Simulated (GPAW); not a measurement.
The system is ZrSeS.

```
Zr Se S
1.0
     3.75002    0.00000    0.00000
    -1.87501    3.24762    0.00000
     0.00000    0.00000    6.23482
Zr Se S
1 1 1
Direct
  0.00000 0.00000 0.01251
  0.66667 0.33333 0.75338
  0.33333 0.66667 0.23411
```

The cell comes from a database or a generator and needn't be the stable form of this composition.

```yaml
Program: GPAW 26.7.0
Task: relaxation of cell and atoms
Functional: PBEsol
Potentials_or_basis: PAW data sets generated in the run's folder for this functional
Cutoff: 600 eV
Basis: pw
k_mesh: 6 × 6 × 3
Occupations: fermi-dirac, width 0.05 eV
Spin: no spin polarisation
```

At the start: pressure -2.6 GPa; volume 25.31 Å³/atom.

Q: How do energy, volume and symmetry change on relaxing?

A: Over 13 steps the energy falls by 9.6 meV/atom and the volume is 23.48 Å³/atom (-7.2 %); space group P3m1 (No. 156, to 0.05 Å).

Step by step:
| step | energy change (eV) | largest force (eV/Å) | pressure (GPa) | volume (Å³) |
| --- | --- | --- | --- | --- |
| 1 | 0.0000 | 0.2049 | -2.60 | 75.93 |
| 2 | -0.0074 | 0.1129 | -2.03 | 75.49 |
| 3 | -0.0183 | 0.1850 | -0.10 | 73.99 |
| 4 | -0.0193 | 0.1775 | -0.07 | 73.88 |
| 5 | -0.0242 | 0.0324 | -0.11 | 72.96 |
| 6 | -0.0243 | 0.0292 | -0.11 | 72.96 |
| 7 | -0.0250 | 0.0769 | -0.09 | 72.75 |
| 8 | -0.0253 | 0.1167 | -0.06 | 72.52 |
| 9 | -0.0262 | 0.1848 | 0.03 | 71.77 |
| 10 | -0.0271 | 0.1985 | 0.10 | 70.90 |
| 11 | -0.0280 | 0.1298 | 0.10 | 70.31 |
| 12 | -0.0286 | 0.0264 | 0.02 | 70.33 |
| 13 | -0.0287 | 0.0010 | 0.00 | 70.43 |

Final structure:
```
Zr Se S
1.0
     3.68186    0.00000    0.00000
    -1.84093    3.18858    0.00000
     0.00000    0.00000    5.99922
Zr Se S
1 1 1
Direct
  0.00000 0.00000 0.01326
  0.66667 0.33333 0.74125
  0.33333 0.66667 0.24550
```

Caveat: the real-space grid changes only in steps as the cell moves; this functional lacks dispersion, which binds the layers, so the pressure and a relaxed spacing across them are unreliable.

The PBEsol cell relaxation behind this (3 atoms in its input) needed 3.5 min (wall time) on one thread of Arm Neoverse V2. The host was shared, so the time is rough.
